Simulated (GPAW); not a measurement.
Runs of GPAW 26.7.0 on Fe. Symmetry: Fmmm, No. 69, orthorhombic system. The conventional cell has a = 2.997 Å, b = 3.883 Å, c = 3.930 Å, α = 90.00°, β = 90.00°, γ = 90.00°. Fe (site symmetry mmm) is surrounded by 12 Fe at 2.45 to 2.76 Å. 

```tsv
task	level	U	cell	k mesh	band path	band points	optimizer	fmax	max steps	gap on the mesh (eV)	pressure (GPa)	moment (μB)	relaxed volume (Å³/atom)
band structure	PBEsol+U	Fe d U = 1 eV	as given	11 × 11 × 11	GYCDXGZD1HC,C1Z,XH1,HY,LG	60	-	-	-	-	3.7	2.61	-
band structure	PBEsol+U	Fe d U = 6 eV	as given	11 × 11 × 11	GYCDXGZD1HC,C1Z,XH1,HY,LG	60	-	-	-	-	34.6	3.06	-
band structure	PBEsol+U	Fe d U = 4 eV	as given	11 × 11 × 11	GYCDXGZD1HC,C1Z,XH1,HY,LG	60	-	-	-	-	(a)	(b)	-
relaxation of cell and atoms	PBEsol+D4	-	relaxed	9 × 9 × 9	-	-	BFGS	0.02 eV/Å	60	none	0.0	2.08	10.81
band structure	PBEsol+U	Fe d U = 8 eV	as given	11 × 11 × 11	GYCDXGZD1HC,C1Z,XH1,HY,LG	60	-	-	-	-	42.7	3.22	-
band structure	PBEsol+U	Fe d U = 3 eV	as given	11 × 11 × 11	GYCDXGZD1HC,C1Z,XH1,HY,LG	60	-	-	-	-	(c)	2.82	-
relaxation of cell and atoms	PBEsol+D3	-	relaxed	9 × 9 × 9	-	-	BFGS	0.02 eV/Å	60	none	0.0	2.08	10.72
relaxation of cell and atoms	PBEsol+D3(BJ)+ATM	-	relaxed	9 × 9 × 9	-	-	BFGS	0.02 eV/Å	60	none	0.0	2.08	10.76
```

Alike in all rows: potentials or basis PAW data sets generated in the run's folder for this functional, pw; spin collinear, ferromagnetic start; cutoff (eV) 600; smearing fermi-dirac 0.05 eV.

Task: Fill in the values left out.

Result: (a) 21.7; (b) 2.95; (c) 14.5.

Caveats: the U is typed as a test and isn't derived for this compound (some runs); each step starts from the last one's moments, so a moment once lost doesn't come back (some runs); the real-space grid changes only in steps as the cell moves (some runs); pairwise dispersion overbinds metals, which lowers pressure and volume (some runs); the pressure on the cell as given is tens of GPa (some runs).

A k mesh can miss the band edges.

A gap of «none» marks a metal or a gap under the smearing width.

Not every run made on this cell is shown here.

Time and hardware: 8 timed runs behind this took 46 s to 2.7 min of wall time each (median 84 s), on one thread of Arm Neoverse V2. Among them: PBEsol+U band structure (5 runs), 46 to 90 s each; PBEsol+D3 cell relaxation, 2.4 min; PBEsol+D4 cell relaxation, 2.7 min. This isn't a like-for-like benchmark. The hosts were shared with other jobs.
